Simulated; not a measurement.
# N vacancy in GaN, part 3 of 3

A defect calculation: N vacancy in GaN, supercell of 16 sites, in the charges +2, +1, 0.

DFT PBE, scalar-relativistic, plane waves, PAW.

## (10) The output, continued: N vacancy (site b), charge +2, atoms relaxed at the host's cell

The COD entry's cell or inner coordinates are ideal or old and differ from later refinements, so a difference from it is no clean test against experiment.

The log, continued (excerpt; [...] marks lines left out):

```text
SCF iter   6: F=—  HF=-32976.095409 eV  |F-HF|=—  |Δ(HF+E_count)|=   1.19e-5  Δρ=2.01e-5 (↑1.90e-5 ↓2.01e-5)  dr2=1.16e-5  dr2_m=6.66e-9  M=0.556 μB ∫|m|=0.567 μB  β_m=0.85  ethr=3.14e-8  ⟨swp⟩=2.0  Hψ=3731  notcnv=0  defer=300
[...]
relax step   4: F+E_penalty+E_count = -32976.09540933 eV  Δ(F+E_penalty+E_count) = -1.136e-2 eV  max|allowed force component| = 2.847e-2 eV/Å  Δτ_max = 0.0425 Å  (8 SCF iters, dr2 threshold 4.44e-6 eV, accepted)
[...]
     2     Ga     12.1205     0.0026
     3     Ga     12.1204     0.0026
     4     Ga     12.1971     0.1064
     5     Ga     12.1970     0.1063
     6     Ga     12.1970     0.1063
     7     Ga     12.1164     0.0010
     8      N      5.6374     0.0194
     9      N      5.6374     0.0194
    10      N      5.6374     0.0194
    11      N      5.6453     0.0376
    12      N      5.6453     0.0376
    13      N      5.6453     0.0376
    14      N      5.6711     0.0025
  spilling = 0.001910 (of n_electrons = 137.000000)
```

Wall time 3.4 min (2 threads of Intel Xeon at 2.70GHz, shared host); peak memory 0.74 GiB.

Step by step:

```csv
step,energy from step 1 (eV/cell),largest force component (eV/Å)
1,0.0000,1.1909
2,-0.3623,0.6506
3,-0.4193,0.2082
4,-0.4307,0.0285
5,-0.4308,0.0065
```

Step 1 is the start.

Largest move: Ga1, 0.25 Å.

Total moment 0.56 μB. The largest moments inside atomic spheres (μB): no single atom.

The maps below use the cell's axes, with the origin moved to put the defect at the centre.

Density in a lattice plane of the grid's cell (edges 5.24 and 6.44 Å, at 0.493 of the third edge), which holds Ga and N.

Ten even steps from '0' (0.04 e/Å³) to '9' (38.38 e/Å³):
```
00000000000000001472
00000000000000000000
00000000000000000000
00000000000000000000
00000000000000000000
00000000000000000000
00000000000000000000
00000000000000000000
10000000000000000011
51000000000000000049
30000000000000000037
00000000000000000000
00000000000000000000
00000000000000000000
00000000000000000000
00000000000000000000
00000000000000000000
00000000000000000000
00000000000000000121
00000000000000001694
```
Columns run along the first of these edges and rows up along the second, over one cell in 20 and 20 even steps from the bottom left corner. Atoms in the plane (fractional): Ga at (0.95, 0.49), Ga at (0.89, 0.98), N at (0.52, 0.98).

ELF in the same plane.

Ten even steps from '0' (0.01) to '9' (0.82):
```
12100147973599520000
22100136899898421111
33210124688875312222
65421122345542111245
76532222222210001356
66532222222210002356
44332222233211012334
22221123344321112222
01211123455432112200
01211123556532212101
01211123555532212100
12211123445432112211
33221123333321112223
55432222223210012345
76542222222210001356
76532222223321001356
55421112356653111224
22210124789886322222
22100137997899521001
12100147961399520010
```
Columns run along the first of these edges and rows up along the second, over one cell in 20 and 20 even steps from the bottom left corner. Atoms in the plane (fractional): Ga at (0.95, 0.49), Ga at (0.89, 0.98), N at (0.52, 0.98).

Both are smooth fields of the valence electrons: close to the nuclei they are not physical.

Spin density (up less down) in a lattice plane of the grid's cell (edges 5.24 and 6.44 Å, at 0.493 of the third edge), which holds Ga and N.

Values in e/Å³, 12 rows by 10 columns:
```
0.00 0.00 0.00 0.00 0.00 0.02 0.01 0.00 0.00 0.00
0.00 0.00 0.00 0.00 0.00 0.00 0.00 0.00 0.00 0.00
0.00 0.00 0.00 0.00 0.01 0.01 0.00 0.00 0.00 0.00
0.00 0.00 0.00 0.01 0.02 0.02 0.01 0.00 0.00 0.00
0.00 0.00 0.00 0.01 0.02 0.02 0.02 0.01 0.00 0.00
0.00 0.00 0.01 0.02 0.03 0.03 0.02 0.01 0.01 0.00
0.00 0.00 0.00 0.02 0.03 0.03 0.02 0.01 0.01 0.00
0.00 0.00 0.00 0.01 0.02 0.02 0.01 0.01 0.00 0.00
0.00 0.00 0.00 0.01 0.01 0.01 0.01 0.00 0.00 0.00
0.00 0.00 0.00 0.00 0.00 0.00 0.00 0.00 0.00 0.00
0.00 0.00 0.00 0.00 0.00 0.01 0.00 0.00 0.00 0.00
0.00 0.00 0.00 0.00 0.01 0.02 0.01 0.00 0.00 0.00
```
Columns run along the first of these edges and rows up along the second, over one cell in 10 and 12 even steps from the bottom left corner. Atoms in the plane (fractional): Ga at (0.95, 0.49), Ga at (0.89, 0.98), N at (0.52, 0.98).

The highest ELF values outside the cores: 0.87 on the N–Ga line, 0.7 Å from N; 0.86 in the shell around N, 0.6 Å from N; 0.53 between the atoms, 2.0 Å from Ga.

## (11) Charge +2, second spin start

From the relaxed positions the run starts again with a total moment of 3 μB; the lower of the two states is kept.

Contents of input.yaml:

```yaml
crystal:
  lattice:
    - [0.0, 0.0, -5.2430305161]
    - [3.2184289158, -5.5744824027, 0.0]
    - [-6.4368578316, 0.0, 0.0]
  atoms:
    - { symbol: Ga, position: [0.0632485678, 0.1666559523, 0.335046382], spin: 0.75 }
    - { symbol: Ga, position: [0.001362628, 0.6699120858, 0.3415568254] }
    - { symbol: Ga, position: [0.0013587986, 0.1601397262, 0.8317874254] }
    - { symbol: Ga, position: [0.0013547973, 0.6699136005, 0.831785272] }
    - { symbol: Ga, position: [0.4944151034, 0.3464814743, 0.1552299218], spin: 0.75 }
    - { symbol: Ga, position: [0.4943955335, 0.8069478659, 0.1551949111], spin: 0.75 }
    - { symbol: Ga, position: [0.4943876006, 0.3465162766, 0.6947562957], spin: 0.75 }
    - { symbol: Ga, position: [0.4943073171, 0.8333263202, 0.6683767596] }
    - { symbol: "N", position: [0.6272133094, 0.6684018866, 0.3385268247] }
    - { symbol: "N", position: [0.6272130289, 0.1631694389, 0.8332978612] }
    - { symbol: "N", position: [0.6272114298, 0.66839533, 0.8332956088] }
    - { symbol: "N", position: [0.1235132623, 0.3348194487, 0.1668779197] }
    - { symbol: "N", position: [0.1235153381, 0.8303247849, 0.1668765771] }
    - { symbol: "N", position: [0.1235166152, 0.3348180934, 0.6713733062] }
    - { symbol: "N", position: [0.1240755999, 0.8333200159, 0.6683753678] }
  host:
    lattice:
      - [3.2184289158, 0.0, 0.0]
      - [-1.6092144579, 2.7872412014, 0.0]
      - [0.0, 0.0, 5.2430305161]
    atoms:
      - { symbol: Ga, position: [0.3333333333, 0.6666666667, -0.0008683113] }
      - { symbol: Ga, position: [0.6666666667, 0.3333333333, 0.4991316887] }
      - { symbol: "N", position: [0.3333333333, 0.6666666667, 0.3758683113] }
      - { symbol: "N", position: [0.6666666667, 0.3333333333, 0.8758683113] }
total_charge: 2
basis:
  ecutwfc: 420
  xc_grid: 2
kpoints:
  mp_grid: { grid: [3, 3, 3], shift: [0.0, 0.0, 0.0] }
hamiltonian:
  xc: pbe
scf:
  occupations: { method: gaussian, width: 0.01 }
output:
  forces: true
  stress: false
  eigenvalues: true
  populations: true
  charged_corrections:
    defect_position: [0.62413169, 0.16666667, 0.33333333]
    epsilon: [[10.4942, 0.0, 0.0], [0.0, 10.4942, 0.0], [0.0, 0.0, 11.6904]]
  write_density: true
  write_potential: true
  elf: true
  volumetric_format: npy
magnetization:
  spin_polarized: true
relax:
  adjacent_minimum: "off"
  f_tol: 0.025
  max_steps: 45
```

On the command line:

```bash
$ dft run input.yaml --threads 2 --pin off --max-ram 5120MiB --backend cpu --events-out ev --progress --plain --runs-dir out
```

Standard output (excerpt; [...] marks lines left out):

```text
Warning: the atoms were moved onto the symmetric positions of the space group found under crystal.symmetry.tolerance 1.0e-5 (fractional; no operation is sought that the atoms, as they stand in a round, miss by more than twice it, and no atom is moved by as much as it), and the run uses [...]
Warning: RAYON_NUM_THREADS=2 ignored (pool sized by the plan → 2); use --threads N
[...]
[... 3 set-up lines as earlier in the session ...]
[...]
relax step   1: F+E_penalty+E_count = -32976.09559134 eV  Δ(F+E_penalty+E_count) = +0.000e0 eV  max|allowed force component| = 6.466e-3 eV/Å  Δτ_max = 0.0000 Å  (13 SCF iters, dr2 threshold 1.56e-5 eV, accepted)
[...]
Starting moments: Σ|m| = 3 μB on 4 of 15 sites; this step starts from the density that it was given
[...]
SCF iter   1: F=—  HF=-32976.095591 eV  |F-HF|=—  |Δ(HF+E_count)|=         —  Δρ=4.56e-6 (↑4.03e-6 ↓4.56e-6)  dr2=1.30e-7  dr2_m=3.78e-10  M=0.556 μB ∫|m|=0.567 μB  β_m=0.30  ethr=9.45e-11  ⟨swp⟩=1.0  Hψ=4080  notcnv=0
[...]
spin=Collinear: Kerker preconditioning applied to the charge; magnetization (m = ρ↑ − ρ↓) channel mixes plain (no charge-response kernel on spin).
[...]
```

## (12) The log goes on: N vacancy (site b), charge +2, atoms relaxed at the host's cell, started again with a moment of 3 muB

Output, continued:

```text
SCF iter   2: F=-32976.095591 eV  HF=-32976.095591 eV  |F-HF|=6.09e-9  |Δ(HF+E_count)|=   1.91e-8  Δρ=2.45e-6 (↑2.03e-6 ↓2.45e-6)  dr2=3.74e-8  dr2_m=2.34e-10  M=0.556 μB ∫|m|=0.567 μB  β_m=0.44  ethr=7.30e-11  ⟨swp⟩=5.0  Hψ=9095  notcnv=0
SCF iter   3: F=-32976.095591 eV  HF=-32976.095591 eV  |F-HF|=7.08e-9  |Δ(HF+E_count)|=   3.86e-9  Δρ=7.74e-7 (↑7.15e-7 ↓7.74e-7)  dr2=6.25e-9  dr2_m=7.01e-11  M=0.556 μB ∫|m|=0.567 μB  ethr=2.73e-11  ⟨swp⟩=5.3  Hψ=9219  notcnv=0
SCF 2 converged in 3 iterations: F = -32976.095591 eV  dr2 = 6.25e-9
relax step   2: F+E_penalty+E_count = -32976.09559142 eV  Δ(F+E_penalty+E_count) = -7.778e-8 eV  max|allowed force component| = 6.485e-3 eV/Å  Δτ_max = 0.0000 Å  (3 SCF iters, accepted)
SCF converged after 3 iterations
Magnetization: 0.5556 μB (68.7778 up, 68.2222 down)
Absolute magnetization: 0.5664 μB (∫|ρ↑−ρ↓|, with the PAW one-centre terms)
Spin contamination: 0.0015 ħ² per cell (⟨S²⟩ above its minimum at these occupations)
Per-site moments (μB) at R_I (Å): [(0.0030596276128792388, 0.7842868394949115), (0.0011687890545310769, 0.7969996447946014), (0.0011687890545308995, 0.7969996447946014), (0.0011686407027609268, 0.796997819918044), (0.01200232025412885, 0.7962376201867121), (0.011984415702979426, 0.7961750525514506), (0.011984415702979676, 0.796175052551451), (0.0007191430778583384, 0.8007186789941091), (0.015499265291024626, 0.7961750525514506), (0.015499265291024703, 0.796175052551451), (0.0154698039427516, 0.7961867563697553), (0.02893735601909735, 0.7842924688722963), (0.02891309710898425, 0.7842868394949115), (0.02891309710898426, 0.784286839494912), (0.0016415485166413337, 0.796997819918044)]
Free energy (F): -32976.095591 eV
Harris-Foulkes:  -32976.095591 eV  (|F-HF|=7.08e-9)
Internal energy: -32976.094965 eV  (E = F + TS)
E sigma→0 (E₀):  -32976.095278 eV
Entropy (-TS):   -0.000627 eV (-0.042 meV/atom)
Fermi energy:    9.212202 eV
--- Per-component energies (eV) ---
  E_band       = -185.547528
  E_kinetic    = 1810.990608
  E_local      = -16294.039347  (includes V_loc(G=0)·N_el)
  E_nonlocal   = 3740.992361
  E_hartree    = 7498.716355
  E_xc         = -946.986784
  E_vxc        = -965.940734  (∫ρ·V_xc dr)
  E_paw        = -16831.248921  (= ΣΔE_a)
  E_vpaw       = -3474.980274  (= ΣTr[D̂ρ^β])
  E_aug_tail   = 0.000118  (compensation charges beyond the density's cutoff)
  E_ewald      = -11954.519356
  E_smearing   = -0.000627  (= −TS)
  E_closure    = -0.000000  (closes the sum)
  E_deformation_potential = 33.798437  (in the stress; not in F)
  Σ components = -32976.095591   (vs F -32976.095591, Δ=0.00e0)
--- Forces (eV/Å), atoms counted from 1 ---
  atom   1  Ga     0.00016244    -0.00009379     0.00145227
  atom   2  Ga     0.00138815     0.00076347     0.00086490
  atom   3  Ga     0.00003288    -0.00158391     0.00086490
  atom   4  Ga    -0.00148397     0.00085677     0.00061581
  atom   5  Ga     0.00279535    -0.00161390     0.00168902
  atom   6  Ga     0.00006269     0.00145836     0.00166441
  atom   7  Ga    -0.00123163    -0.00078347     0.00166441
  atom   8  Ga    -0.00005216     0.00003012    -0.00327937
  atom   9  N      0.00136778     0.00199028     0.00288454
  atom  10  N     -0.00103974    -0.00217968     0.00288454
  atom  11  N     -0.00169408     0.00097808     0.00282318
  atom  12  N     -0.00313937     0.00181252    -0.00648677
  atom  13  N      0.00005152    -0.00314159    -0.00585278
  atom  14  N      0.00274646     0.00152618    -0.00585278
  atom  15  N      0.00003363    -0.00001942     0.00403307
  max |Σ_I F_I| component: 3.06e-5 eV/Å
--- Charged-cell corrections in eV (Makov–Payne, q = +2.000 e, ε = [10.494, 10.494, 11.690]) ---
  F (periodic)     = -32976.095591  (uncorrected; the corrections below are reported, never added to it)
  E_corr1          = +1.306811  (monopole, q²α_M/2ε̄L, of the cell on which ε is isotropic)
  F Makov-Payne    = -32974.788780  (F + E_corr1; no measured alignment; for a localised charge, not one spread in a band: unchecked)
  no potential alignment in this run, which stands beside a crystal: run the host's input off dft write-host-input, and read the two finished runs by dft place-levels (neither reads a slab, a wire or a sheet, whose cell leaves a vacuum)
--- Band table (eV; the first three rows and the last of 20) ---
[... 4 lines left out ...]
--- Relaxed structure (2 steps of the walk, 2 accepted, 0 SCFs on fresh bases) ---
  F+E_penalty+E_count = -32976.09559142 eV   max|allowed force component| = 6.485e-3 eV/Å
  atoms:
    - { symbol: Ga, position: [0.0632485678, 0.16665477043999996, 0.33504520014] }
    - { symbol: Ga, position: [0.0013607133000000003, 0.6699123154899999, 0.34155853489] }
    - { symbol: Ga, position: [0.0013607133000000003, 0.16014143568999997, 0.8317876550900001] }
    - { symbol: Ga, position: [0.0013547973, 0.6699141495400001, 0.83178582104] }
    - { symbol: Ga, position: [0.49441510340000006, 0.34647576154, 0.15522420904000003] }
    - { symbol: Ga, position: [0.4943915670500001, 0.80694577039, 0.15518930253999996] }
    - { symbol: Ga, position: [0.4943915670500001, 0.34651066803999997, 0.6947542001899999] }
    - { symbol: Ga, position: [0.49430731710000003, 0.83332476559, 0.66837520499] }
    - { symbol: N, position: [0.62721316915, 0.66840199799, 0.33852867819000004] }
    - { symbol: N, position: [0.62721316915, 0.16317129238999994, 0.8332979725900002] }
    - { symbol: N, position: [0.6272114298000001, 0.6683998458899999, 0.83330012469] }
    - { symbol: N, position: [0.12351326230000001, 0.3348207497899999, 0.16687922078999998] }
    - { symbol: N, position: [0.12351597665000001, 0.83032572464, 0.16687922713999997] }
    - { symbol: N, position: [0.12351597665000001, 0.33482074344, 0.6713742459400001] }
    - { symbol: N, position: [0.12407559990000001, 0.8333223093400001, 0.6683776612399999] }
--- Löwdin populations: 15 sites ---
  site symbol       q [e]    m [muB]
     0     Ga     12.1501     0.0470
     1     Ga     12.1205     0.0026
     2     Ga     12.1205     0.0026
     3     Ga     12.1204     0.0026
     4     Ga     12.1971     0.1064
     5     Ga     12.1970     0.1063
     6     Ga     12.1970     0.1063
     7     Ga     12.1164     0.0010
     8      N      5.6374     0.0194
     9      N      5.6374     0.0194
    10      N      5.6374     0.0194
    11      N      5.6453     0.0376
    12      N      5.6453     0.0376
    13      N      5.6453     0.0376
    14      N      5.6711     0.0025
  spilling = 0.001910 (of n_electrons = 137.000000)
```

Wall time 57 s (2 threads of Intel Xeon at 2.70GHz, shared host); peak memory 0.67 GiB.

Step by step:

| step | energy from step 1 (eV/cell) | largest force component (eV/Å) |
| --- | --- | --- |
| 1 | 0.0000 | 0.0065 |
| 2 | 0.0000 | 0.0065 |

Step 1 is the start. Step 2 solves the same geometry again.

The cell's moment is 0.56 μB; within the atoms' spheres the largest parts sit on no single atom.

For the maps the cell is shifted so that the defect's site lies at its middle.

Density in a lattice plane of the grid's cell (edges 5.24 and 6.44 Å, at 0.493 of the third edge), which holds Ga and N.

Values in e/Å³, 12 rows by 10 columns:
```
 0.97  0.17  0.08  0.19  0.96  2.45  1.51  0.49  1.84  8.58
 0.37  0.19  0.10  0.17  0.38  0.49  0.30  0.15  0.23  0.43
 0.40  0.25  0.14  0.18  0.25  0.17  0.08  0.05  0.10  0.25
 0.38  0.24  0.12  0.13  0.15  0.10  0.05  0.04  0.11  0.28
 1.25  0.31  0.10  0.08  0.08  0.07  0.05  0.06  0.25  1.15
19.57  0.72  0.11  0.06  0.07  0.06  0.04  0.10  0.61 17.90
 4.94  0.45  0.11  0.07  0.08  0.06  0.05  0.08  0.39  4.57
 0.46  0.24  0.12  0.11  0.13  0.08  0.05  0.05  0.13  0.36
 0.40  0.26  0.14  0.17  0.22  0.14  0.06  0.04  0.09  0.26
 0.36  0.21  0.12  0.17  0.29  0.29  0.16  0.09  0.14  0.29
 0.54  0.16  0.08  0.17  0.63  1.32  0.80  0.32  0.68  1.77
 2.11  0.19  0.07  0.21  1.46  3.52  2.62  0.72  5.71 38.38
```
Columns run along the first of these edges and rows up along the second, over one cell in 10 and 12 even steps from the bottom left corner. Atoms in the plane (fractional): Ga at (0.95, 0.49), Ga at (0.89, 0.98), N at (0.52, 0.98).

ELF in the same plane.

Ten even steps from ' ' (0.01) to '@' (0.82):
```
..::..    ..==##@@##--++@@@@++::        
::::..    ..--**%%@@@@%%@@%%==::........
----::..  ..::==**%%%%%%##++--..::::::::
**++==::....::::--==++++==::......::==++
##**++--::::::::::::::::..      ..--++**
****++--::::::::::::::::..      ::--++**
====----::::::::::----::....  ..::----==
::::::::....::----====--::......::::::::
  ..::......::--==++++==--::....::::    
  ..::......::--++++**++--::::..::..  ..
  ..::......::--++++++++--::::..::..    
..::::......::--====++==--::....::::....
----::::....::----------::......::::::--
++++==--::::::::::::--::..    ..::--==++
##**++==::::::::::::::::..      ..--++**
##**++--::::::::::::----::..    ..--++**
++++==::......::--++****++--......::::==
::::::..  ..::==##%%@@%%%%**--::::::::::
::::..    ..--##@@@@##%%@@@@++::..    ..
..::..    ..==##@@**..--@@@@++::    ..  
```
Columns run along the first of these edges and rows up along the second, over one cell in 20 and 20 even steps from the bottom left corner. Atoms in the plane (fractional): Ga at (0.95, 0.49), Ga at (0.89, 0.98), N at (0.52, 0.98).

Both are smooth fields of the valence electrons: close to the nuclei they are not physical.

Spin density (up less down) in a lattice plane of the grid's cell (edges 5.24 and 6.44 Å, at 0.493 of the third edge), which holds Ga and N.

Ten even steps from ' ' (0.00 e/Å³) to '@' (0.03 e/Å³):
```
                ..==**##==..            
                ..::====::              
                  ......                
                ........                
            ..::------::..              
            ::==++++++==::....          
          ..--++######++==--::..        
        ..::==**%%@@%%##++==--::..      
        ..--++##@@@@@@%%**++==--::..    
      ....--++##@@@@@@%%##**++==--..  ..
        ..--++##@@@@@@%%##++====::..    
        ..--++##@@@@@@##**++==--::..    
          ::==**%%%%%%**++--::....      
          ..--++**##**++--::..          
            ..--======--::..            
              ..::::::....              
                  ......                
                  ........              
                ..--++++::..            
                ..==++**==..      ....  
```
Columns run along the first of these edges and rows up along the second, over one cell in 20 and 20 even steps from the bottom left corner. Atoms in the plane (fractional): Ga at (0.95, 0.49), Ga at (0.89, 0.98), N at (0.52, 0.98).

Outside the cores ELF peaks at 0.87 on the N–Ga line, 0.7 Å from N; 0.86 in the shell around N, 0.6 Å from N; 0.53 between the atoms, 2.0 Å from Ga.

Both starts end within 3 meV of each other, with 0.56 and 0.56 μB.

## (13) Energies of the defect

| charge | E(defect cell) - E(host) (eV) | image and alignment correction (eV) | over the neutral state, Fermi level at the valence top (eV) | formation energy (eV) | moment over the host's (μB) | largest move (Å) | neighbours |
| --- | --- | --- | --- | --- | --- | --- | --- |
| +2 | 367.224 | 0.055 | -1.550 | 1.79 | 0.56 | 0.33 | 1 Ga at 2.11 Å, 1 Ga at 2.12 Å, 1 Ga at 2.13 Å, 1 Ga at 2.30 Å |
| +1 | 376.368 | -0.214 | -1.935 | 1.40 | 0.00 | 0.06 | 1 Ga at 1.98 Å, 2 Ga at 1.99 Å, 1 Ga at 2.05 Å |
| 0 | 387.350 | 0.000 | 0.000 | 3.34 | 0.26 | 0.08 | 2 Ga at 1.91 Å, 1 Ga at 1.92 Å, 1 Ga at 1.93 Å |

Atoms are taken from and returned to the elements' standard states: N -384.013 eV an atom at this level. Charged cells are corrected for image charges with the static dielectric tensor and aligned with the host's potential at far atoms (dft place-levels); the valence top of the host lies at 9.261 eV on the runs' scale, and no band-filling term is added.

```csv
Fermi level (eV),charge +2,charge +1,charge 0
0.00,1.79,1.40,3.34
0.43,2.64,1.83,3.34
0.86,3.50,2.26,3.34
1.28,4.35,2.68,3.34
1.71,5.21,3.11,3.34
```

## (14) What came out

This closing draws on all 3 parts.

| quantity | value |
| --- | --- |
| formation energy, neutral | 3.34 eV |
| moment, neutral | 0.26 μB |
| nearest atoms after relaxation, one image of each, neutral | 2 Ga at 1.91 Å, 1 Ga at 1.92 Å, 1 Ga at 1.93 Å |
| level (+2/+1) above the valence top | -0.38 eV (outside the gap) |
| level (+1/0) above the valence top | 1.93 eV (outside the gap) |

**Reading.** The neutral defect costs 3.34 eV against the elements. With elemental N as the reservoir this is the highest cost; N-poor conditions lower it. The neutral defect changes the cell's moment by 0.26 μB (a fraction, from partly filled bands of the small cell). Among the charges computed the stable one is +1 at the valence top and stays so across the gap of 1.71 eV. In charges +2 and 0 the extra carrier would gain by moving to a band edge of the host at this level and cell size; a small cell and a semilocal functional both favour that, so a real bound level isn't ruled out. The alignment term, up to 1.25 eV here, is marked as doubtful by the program in a cell of this size. Levels are placed in the host's Kohn-Sham gap, which is usually too small at this level and squeezes them. A cell of 16 sites leaves finite-size errors of tenths of an eV, or more where the defect fills or empties host bands. Other minima may exist. Where the defect's electrons or holes spill into a band, band filling in so small a cell adds more. Starting moments were lost in some runs.
